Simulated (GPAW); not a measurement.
TaSe2: electron localisation function with mBEEF

Crystal: TaSe2.

```
Ta Se
1.0
     3.50985    0.00000    0.00000
    -1.75492    3.03962    0.00000
     0.00000    0.00000    6.59960
Ta Se
1 2
Direct
  0.00000 0.00000 0.00000
  0.33333 0.66667 0.24661
  0.66667 0.33333 0.75339
```

The cell is a database's computed one.

| Item | Value |
| --- | --- |
| Program | GPAW 26.7.0 |
| Task | electron localisation function |
| Functional | mBEEF |
| Potentials or basis | GPAW PAW data sets (gpaw-data 1.2.1), other valence |
| Cutoff | 600 eV |
| Basis | pw |
| k mesh | 9 × 9 × 4 |
| Occupations | fermi-dirac, width 0.05 eV |
| Spin | no spin polarisation |
| Maxiter | 150 |
| Data set | Ta 5 |

The pressure is -1.1 GPa and the largest force is 0.229 eV/Å. The band gap on the k mesh is none (metal or under the smearing width).

Forces on the atoms (eV/Å):
```
Ta   0.000  0.000  0.000
Se   0.000  0.000 -0.229
Se   0.000  0.000  0.229
```

Stress tensor (GPa, compression positive):
```
-1.56  0.00  0.00
 0.00 -1.56  0.00
 0.00  0.00 -0.32
```

Levels at points of the mesh, in eV from the Fermi level:
| k point | band 6 | band 7 | band 8 | band 9 | band 10 | band 11 | band 12 | band 13 |
| --- | --- | --- | --- | --- | --- | --- | --- | --- |
| (0.00, 0.00, 0.00) | -1.47 | -0.23 | -0.23 | 0.00 | 0.14 | 0.15 | 3.97 | 3.97 |
| (0.00, 0.00, 0.50) | -3.21 | -0.32 | -0.32 | 0.14 | 0.14 | 0.68 | 4.18 | 4.18 |

Wall time 95 s on 1 thread of Arm Neoverse V2, with other jobs on the host, peak memory 0.35 GiB.

Caveat: the PAW data sets were made with another functional, which shifts forces and pressure a little. The run has no spin-orbit coupling, so splittings on Ta are missing.
